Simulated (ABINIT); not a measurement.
# LiB (P6_3/mmc) in ABINIT: reference runs

Reference runs on LiB: the cell as given and a disturbed copy.

Program: ABINIT 10.8.3 (patched build). These are calculated values, not measurements. Logs are shortened: lines on timing, memory, paths and dates and some standing lists are left out, and cuts for length are marked. The log counts tension as positive stress, the text compression.

## (1) Starting point

It takes space group P6_3/mmc (No. 194, hexagonal). Conventional cell: a = 4.010 Å, b = 4.010 Å, c = 3.095 Å, α = 90.00°, β = 90.00°, γ = 120.00°. B (site symmetry -6m2) has 2 B at 1.55 Å as nearest neighbours. Li (site symmetry -6m2) has 3 B at 2.32 Å as nearest neighbours.

The cell comes from a database or a generator and needn't be the stable form of this composition.

## (2) Single point, PBE

run.abi reads:

```
# Pseudopotentials
pp_dirpath "./"
pseudos "B.GGA_PBE-JTH.xml, Li.GGA_PBE-JTH.xml"

# Structure
structure "poscar:POSCAR"
natom 4

# Plane-wave basis
ecut 15.0
pawecutdg 30.0
pawovlp 30

# k points
kptopt 1
ngkpt 8 8 9
nshiftk 1
shiftk 0.0 0.0 0.0

# Exchange and correlation
ixc 11

# Bands and occupations
nband 10
occopt 3
tsmear 0.05 eV

# SCF cycle
nstep 100
tolvrs 1.0e-9

# Output
iomode 3
prtwf 0
prtden 0
prteig 0
prtebands 0
enunit 2
```

POSCAR reads:

```
LiB
1.0
    4.0097038260      0.0000000000      0.0000000000
   -2.0048519130      3.4725053749      0.0000000000
    0.0000000000      0.0000000000      3.0953802200
B Li
2 2
Direct
    0.0000000000      0.0000000000      0.7500000000  B
    0.0000000000      0.0000000000      0.2500000000  B
    0.6666666667      0.3333333333      0.7500000000  Li
    0.3333333333      0.6666666667      0.2500000000  Li
```

Potentials or basis: JTH PAW PBE v2.0.

The run is started by

```
$ abinit run.abi > log 2>&1
```

run.abo:

```text
.Version 10.8.3 of ABINIT
 Symmetries : space group P6_3/m m c (#194); Bravais hP (primitive hexag.)
================================================================================
 Values of the parameters that define the memory need of the present run
     intxc =       0    ionmov =       0      iscf =      17    lmnmax =       9
     lnmax =       5     mgfft =      30  mpssoang =       2    mqgrid =    3001
     natom =       4  nloc_mem =       2    nspden =       1   nspinor =       1
    nsppol =       1      nsym =      24    n1xccc =       1    ntypat =       2
    occopt =       3   xclevel =       2
       mpw =         826          nfft =       21600          nkpt =          50
 PAW method is used; the additional fine FFT grid is defined by:
   mgfftf=        40    nfftf =     48000
================================================================================
================================================================================

--------------------------------------------------------------------------------
------------- Echo of variables that govern the present computation ------------
--------------------------------------------------------------------------------
 -outvars: echo values of preprocessed input variables --------
            acell      1.0000000000E+00  1.0000000000E+00  1.0000000000E+00 Bohr
              amu      1.08110000E+01  6.94100000E+00
             ecut      1.50000000E+01 Hartree
           enunit           2
              ixc          11
         kptrlatt        8    0    0      0    8    0      0    0    9
          kptrlen      5.26447878E+01
            natom           4
            nband          10
            ngfft          30      30      24
          ngfftdg          40      40      30
             nkpt          50
            nstep         100
             nsym          24
           ntypat           2
           occopt           3
        pawecutdg      3.00000000E+01 Hartree
          pawovlp      3.0000000000E+01
         pawxcdev           0
           prtden           0
        prtebands           0
           prteig           0
            prtwf           0
            rprim      7.5772420771E+00  0.0000000000E+00  0.0000000000E+00
                      -3.7886210386E+00  6.5620841293E+00  0.0000000000E+00
                       0.0000000000E+00  0.0000000000E+00  5.8494208714E+00
          spgroup         194
           tolvrs      1.00000000E-09
           tsmear      1.83746611E-03 Hartree
            typat      1  1  2  2
           useylm           1
           xangst      0.0000000000E+00  0.0000000000E+00  2.3215351650E+00
                       0.0000000000E+00  0.0000000000E+00  7.7384505500E-01
                       2.0048519130E+00  1.1575017916E+00  2.3215351650E+00
                      -4.9357197512E-17  2.3150035833E+00  7.7384505500E-01
            xcart      0.0000000000E+00  0.0000000000E+00  4.3870656535E+00
                       0.0000000000E+00  0.0000000000E+00  1.4623552178E+00
                       3.7886210386E+00  2.1873613764E+00  4.3870656535E+00
                      -9.3271585640E-17  4.3747227529E+00  1.4623552178E+00
             xred      0.0000000000E+00  0.0000000000E+00  7.5000000000E-01
                       0.0000000000E+00  0.0000000000E+00  2.5000000000E-01
                       6.6666666667E-01  3.3333333333E-01  7.5000000000E-01
                       3.3333333333E-01  6.6666666667E-01  2.5000000000E-01
            znucl        5.00000    3.00000

================================================================================

 chkinp: Checking input parameters for consistency.

================================================================================
== DATASET  1 ==================================================================

--- !DatasetInfo
iteration_state: {dtset: 1, }
dimensions: {natom: 4, nkpt: 50, mband: 10, nsppol: 1, nspinor: 1, nspden: 1, mpw: 826, }
cutoff_energies: {ecut:  15.0, pawecutdg:  30.0, }
electrons: {nelect:   1.20000000E+01, charge:   0.00000000E+00, occopt:   3.00000000E+00, tsmear:   1.83746611E-03, }
meta: {optdriver: 0, ionmov: 0, optcell: 0, iscf: 17, paral_kgb: 0, }
...

 Exchange-correlation functional for the present dataset will be:
  GGA: Perdew-Burke-Ernzerhof functional - ixc=11
  J.P.Perdew, K.Burke, M.Ernzerhof, PRL 77, 3865 (1996)

 Real(R)+Recip(G) space primitive vectors, cartesian coordinates (Bohr,Bohr^-1):
 R(1)=  7.5772421  0.0000000  0.0000000  G(1)=  0.1319741  0.0761953  0.0000000
 R(2)= -3.7886210  6.5620841  0.0000000  G(2)=  0.0000000  0.1523906  0.0000000
 R(3)=  0.0000000  0.0000000  5.8494209  G(3)=  0.0000000  0.0000000  0.1709571
 Unit cell volume ucvol=  2.9084783E+02 bohr^3
[... 92 lines left out ...]
- [ -0.00000000E+00,   2.05166923E-29,  -0.00000000E+00, ]
- [ -0.00000000E+00,   2.05166923E-29,  -0.00000000E+00, ]
force_length_stats: {min:   2.05166923E-29, max:   3.71006247E-28, mean:   1.85556137E-28, }
...

 Integrated electronic density in atomic spheres:
 ------------------------------------------------
 Atom  Sphere_radius  Integrated_density
    1        1.70617          1.92589396
    2        1.70617          1.92589396
    3        1.60265          2.08202115
    4        1.60265          2.08202115

================================================================================

 ----iterations are completed or convergence reached----

 Mean square residual over all n,k,spin=   67.503E-08; max=  17.842E-05
 reduced coordinates (array xred) for    4 atoms
       0.000000000000      0.000000000000      0.750000000000
       0.000000000000      0.000000000000      0.250000000000
       0.666666666667      0.333333333333      0.750000000000
       0.333333333333      0.666666666667      0.250000000000
 rms dE/dt=  1.0015E-27; max dE/dt=  2.6926E-27; dE/dt below (all hartree)
    1      -0.000000000000      0.000000000000      0.000000000000
    2       0.000000000000     -0.000000000000      0.000000000000
    3       0.000000000000      0.000000000000      0.000000000000
    4       0.000000000000      0.000000000000      0.000000000000

 cartesian coordinates (angstrom) at end:
    1      0.00000000000000     0.00000000000000     2.32153516500000
    2      0.00000000000000     0.00000000000000     0.77384505500000
    3      2.00485191300000     1.15750179163333     2.32153516500000
    4     -0.00000000000000     2.31500358326667     0.77384505500000

 cartesian forces (hartree/bohr) at end:
    1      0.00000000000000    -0.00000000000000    -0.00000000000000
    2     -0.00000000000000     0.00000000000000    -0.00000000000000
    3     -0.00000000000000     0.00000000000000    -0.00000000000000
    4     -0.00000000000000     0.00000000000000    -0.00000000000000
 frms,max,avg= 1.4361685E-28 3.6930046E-28   0.000E+00  0.000E+00  0.000E+00 h/b

 cartesian forces (eV/Angstrom) at end:
    1      0.00000000000000    -0.00000000000000    -0.00000000000000
    2     -0.00000000000000     0.00000000000000    -0.00000000000000
    3     -0.00000000000000     0.00000000000000    -0.00000000000000
    4     -0.00000000000000     0.00000000000000    -0.00000000000000
 frms,max,avg= 7.3850752E-27 1.8990193E-26   0.000E+00  0.000E+00  0.000E+00 e/A
 length scales=  1.000000000000  1.000000000000  1.000000000000 bohr
              =  0.529177210544  0.529177210544  0.529177210544 angstroms
 Fermi (or HOMO) energy (hartree) =   0.09637   Average Vxc (hartree)=  -0.33132
 Eigenvalues (hartree) for nkpt=  50  k points:
 kpt#   1, nband= 10, wtk=  0.00174, kpt=  0.0000  0.0000  0.0000 (reduced coord)
  -1.59618   -1.59425   -0.28514   -0.03728    0.01064    0.01064    0.20787    0.23663
   0.23663    0.30934
      occupation numbers for kpt#   1
   2.00000    2.00000    2.00000    2.00000    2.00000    2.00000    0.00000    0.00000
   0.00000    0.00000
 prteigrs : prtvol=0 or 1, do not print more k-points.

 Fermi (or HOMO) energy (eV) =   2.62225   Average Vxc (eV)=  -9.01563
 Eigenvalues (   eV  ) for nkpt=  50  k points:
 kpt#   1, nband= 10, wtk=  0.00174, kpt=  0.0000  0.0000  0.0000 (reduced coord)
 -43.43434  -43.38162   -7.75901   -1.01439    0.28952    0.28952    5.65632    6.43905
   6.43905    8.41751
 prteigrs : prtvol=0 or 1, do not print more k-points.

--- !EnergyTerms
iteration_state     : {dtset: 1, }
comment             : Components of total free energy in Hartree
kinetic             :  6.51212757438543E+00
hartree             :  3.29643227189313E+00
xc                  : -3.52015425313482E+00
Ewald energy        : -1.15887670254223E+01
psp_core            :  8.18430672818759E-01
local_psp           : -8.63636022170291E+00
PAW spherical_terms : -7.66871734933784E+00
internal            : -2.07870083305005E+01
'-kT*entropy'       : -2.52203180856889E-04
total_energy        : -2.07872605336814E+01
total_energy_eV     : -5.65650175377841E+02
...

--- !EnergyTermsDC
iteration_state     : {dtset: 1, }
comment             : '"Double-counting" decomposition of free energy'
band_energy         : -7.04176662379852E+00
Ewald energy        : -1.15887670254223E+01
psp_core            :  8.18430672818759E-01
xc_dc               : -2.37551381632630E+00
PAW spherical_terms : -5.99386453555594E-01
internal            : -2.07870032462839E+01
'-kT*entropy'       : -2.52203180856889E-04
total_energy_dc     : -2.07872554494648E+01
total_energy_dc_eV  : -5.65650037029259E+02
...

--- !EnergyTermsWithPAWCore
iteration_state     : {dtset: 1, }
comment             : 'Components of total free energy, including PAW core contributions'
Total energy        : -6.47627372605069E+01
Total energy DC     : -6.47627321762903E+01
Total energy (eV)   : -1.76228385794264E+03
Total energy DC (eV): -1.76228371959406E+03
...

 Cartesian components of stress tensor (hartree/bohr^3)
  sigma(1 1)=  4.13155873E-07  sigma(3 2)=  0.00000000E+00
  sigma(2 2)=  4.13155982E-07  sigma(3 1)=  0.00000000E+00
  sigma(3 3)= -1.15965777E-04  sigma(2 1)=  0.00000000E+00

-Cartesian components of stress tensor (GPa)         [Pressure=  1.1292E+00 GPa]
- sigma(1 1)=  1.21554654E-02  sigma(3 2)=  0.00000000E+00
- sigma(2 2)=  1.21554687E-02  sigma(3 1)=  0.00000000E+00
- sigma(3 3)= -3.41183096E+00  sigma(2 1)=  0.00000000E+00

== END DATASET(S) ==============================================================
================================================================================

 -outvars: echo values of variables after computation  --------
            acell      1.0000000000E+00  1.0000000000E+00  1.0000000000E+00 Bohr
           etotal     -2.0787255449E+01
            fcart      3.5535953527E-29 -3.6930046203E-28 -0.0000000000E+00
                      -3.5535953527E-29  3.2826707736E-28 -0.0000000000E+00
                      -0.0000000000E+00  2.0516692335E-29 -0.0000000000E+00
                      -0.0000000000E+00  2.0516692335E-29 -0.0000000000E+00
            rprim      7.5772420771E+00  0.0000000000E+00  0.0000000000E+00
                      -3.7886210386E+00  6.5620841293E+00  0.0000000000E+00
                       0.0000000000E+00  0.0000000000E+00  5.8494208714E+00
           strten      4.1315587250E-07  4.1315598218E-07 -1.1596577729E-04
                       0.0000000000E+00  0.0000000000E+00  0.0000000000E+00
           xangst      0.0000000000E+00  0.0000000000E+00  2.3215351650E+00
                       0.0000000000E+00  0.0000000000E+00  7.7384505500E-01
                       2.0048519130E+00  1.1575017916E+00  2.3215351650E+00
                      -4.9357197512E-17  2.3150035833E+00  7.7384505500E-01
             xred      0.0000000000E+00  0.0000000000E+00  7.5000000000E-01
                       0.0000000000E+00  0.0000000000E+00  2.5000000000E-01
                       6.6666666667E-01  3.3333333333E-01  7.5000000000E-01
                       3.3333333333E-01  6.6666666667E-01  2.5000000000E-01
 Calculation completed.
```

It took 16 s on 1 thread of Arm Neoverse V1, shared host; peak memory 0.1 GiB.

Results:

```yaml
Free_energy: -565.6500 eV
Pressure: 1.1 GPa
Band_gap_on_the_k_mesh: none (metal or under the smearing width)
```

Levels at points of the mesh, in eV from the Fermi level:
```csv
k point,band 2,band 3,band 4,band 5,band 6,band 7,band 8,band 9,band 10
"(0.00, 0.00, 0.00)",-46.00,-10.38,-3.64,-2.33,-2.33,3.03,3.82,3.82,5.80
"(0.50, 0.00, 0.00)",-46.02,-9.85,-4.79,-3.46,-3.30,2.96,6.64,8.13,8.53
```

Caveat: the atomic spheres overlap.

## (3) Single point, PBE (atoms moved at random, drawn with an rms of 0.05 Å)

run.abi, as its differences from that of step 2:

```diff
@@ -5,4 +5,19 @@
 # Structure
-structure "poscar:POSCAR"
+acell 3*1.0 Angstrom
+rprim
+     4.0097038260     0.0000000000     0.0000000000
+    -2.0048519130     3.4725053749     0.0000000000
+     0.0000000000     0.0000000000     3.0953802200
+ntypat 2
+znucl 5 3
 natom 4
+typat 1 1 2 2
+xred
+     0.0044010000     0.0085300000     0.7554390000
+    -0.0069570000    -0.0119050000     0.2442180000
+     0.6556280000     0.3350620000     0.7501300000
+     0.3324800000     0.6616680000     0.2472470000
+chkprim 0
+chksymtnons 0
+tolsym 1.0e-6
 
@@ -25,3 +40,3 @@
 occopt 3
-tsmear 0.05 eV
+tsmear 0.00183747
```

Potentials or basis: JTH PAW PBE v2.0.

The run is started by

```
$ abinit run.abi > log 2>&1
```

run.abo:

```text
.Version 10.8.3 of ABINIT
 Symmetries : space group P1 (#  1); Bravais aP (primitive triclinic)
================================================================================
 Values of the parameters that define the memory need of the present run
     intxc =       0    ionmov =       0      iscf =      17    lmnmax =       9
     lnmax =       5     mgfft =      30  mpssoang =       2    mqgrid =    3001
     natom =       4  nloc_mem =       2    nspden =       1   nspinor =       1
    nsppol =       1      nsym =       1    n1xccc =       1    ntypat =       2
    occopt =       3   xclevel =       2
       mpw =         826          nfft =       21600          nkpt =         290
 PAW method is used; the additional fine FFT grid is defined by:
   mgfftf=        40    nfftf =     48000
================================================================================
================================================================================

--------------------------------------------------------------------------------
------------- Echo of variables that govern the present computation ------------
--------------------------------------------------------------------------------
 -outvars: echo values of preprocessed input variables --------
            acell      1.8897261259E+00  1.8897261259E+00  1.8897261259E+00 Bohr
              amu      1.08110000E+01  6.94100000E+00
          chkprim           0
      chksymtnons           0
             ecut      1.50000000E+01 Hartree
           enunit           2
                       outvar_i_n : Printing only first  50 k-points.
              ixc          11
[... 262 lines left out ...]
Total energy (eV)   : -1.76224565138756E+03
Total energy DC (eV): -1.76224563526676E+03
...

 Cartesian components of stress tensor (hartree/bohr^3)
  sigma(1 1)= -3.66923861E-05  sigma(3 2)=  1.13617648E-05
  sigma(2 2)=  3.44372632E-05  sigma(3 1)=  1.07115940E-06
  sigma(3 3)= -1.30169715E-04  sigma(2 1)= -2.95167226E-06

-Cartesian components of stress tensor (GPa)         [Pressure=  1.2987E+00 GPa]
- sigma(1 1)= -1.07952727E+00  sigma(3 2)=  3.34274661E-01
- sigma(2 2)=  1.01317926E+00  sigma(3 1)=  3.15145975E-02
- sigma(3 3)= -3.82972525E+00  sigma(2 1)= -8.68411960E-02

== END DATASET(S) ==============================================================
================================================================================

 -outvars: echo values of variables after computation  --------
            acell      1.8897261259E+00  1.8897261259E+00  1.8897261259E+00 Bohr
           etotal     -2.0785855876E+01
            fcart     -2.9136401652E-03 -5.5939464679E-03 -2.6868250618E-02
                       9.7403809073E-04  5.4368479460E-03  2.6884533416E-02
                       3.5105136630E-03  1.0855802230E-03  4.2400926066E-04
                      -1.5709115886E-03 -9.2848170110E-04 -4.4029205902E-04
            rprim      4.0097038260E+00  0.0000000000E+00  0.0000000000E+00
                      -2.0048519130E+00  3.4725053749E+00  0.0000000000E+00
                       0.0000000000E+00  0.0000000000E+00  3.0953802200E+00
           strten     -3.6692386140E-05  3.4437263181E-05 -1.3016971538E-04
                       1.1361764794E-05  1.0711593963E-06 -2.9516722579E-06
           xangst      5.4531972034E-04  2.9620470848E-02  2.3383709380E+00
                      -4.0277474932E-03 -4.1340176488E-02  7.5594756657E-01
                       1.9571244084E+00  1.1635045959E+00  2.3219375644E+00
                       6.5999724976E-03  2.2976456864E+00  7.6532347325E-01
             xred      4.4010000000E-03  8.5300000000E-03  7.5543900000E-01
                      -6.9570000000E-03 -1.1905000000E-02  2.4421800000E-01
                       6.5562800000E-01  3.3506200000E-01  7.5013000000E-01
                       3.3248000000E-01  6.6166800000E-01  2.4724700000E-01
 Calculation completed.
```

It took 74 s on 1 thread of Arm Neoverse V1, shared host; peak memory 0.15 GiB.

What came out:

| Item | Value |
| --- | --- |
| Free energy | -565.6120 eV |
| Pressure | 1.3 GPa |
| Largest force | 1.419 eV/Å |
| Band gap on the k mesh | none (metal or under the smearing width) |

Forces in eV/Å, atoms in the order of the input:
```
B   -0.150 -0.288 -1.382
B    0.050  0.280  1.382
Li   0.181  0.056  0.022
Li  -0.081 -0.048 -0.023
```

Levels at points of the mesh, in eV from the Fermi level:
```
           k point  band 3  band 4  band 5  band 6  band 7  band 8  band 9  band 10
(0.00, 0.00, 0.00)  -10.36   -3.59   -2.36   -2.26    3.03    3.73    3.92     5.80
(0.50, 0.00, 0.00)   -9.83   -4.78   -3.41   -3.26    2.95    6.64    8.15     8.45
(0.00, 0.50, 0.00)   -9.83   -4.77   -3.41   -3.28    2.96    6.72    8.07     8.52
(0.50, 0.50, 0.00)   -9.82   -4.78   -3.42   -3.31    2.95    6.59    8.19     8.48
```

Caveat: the atomic spheres overlap.
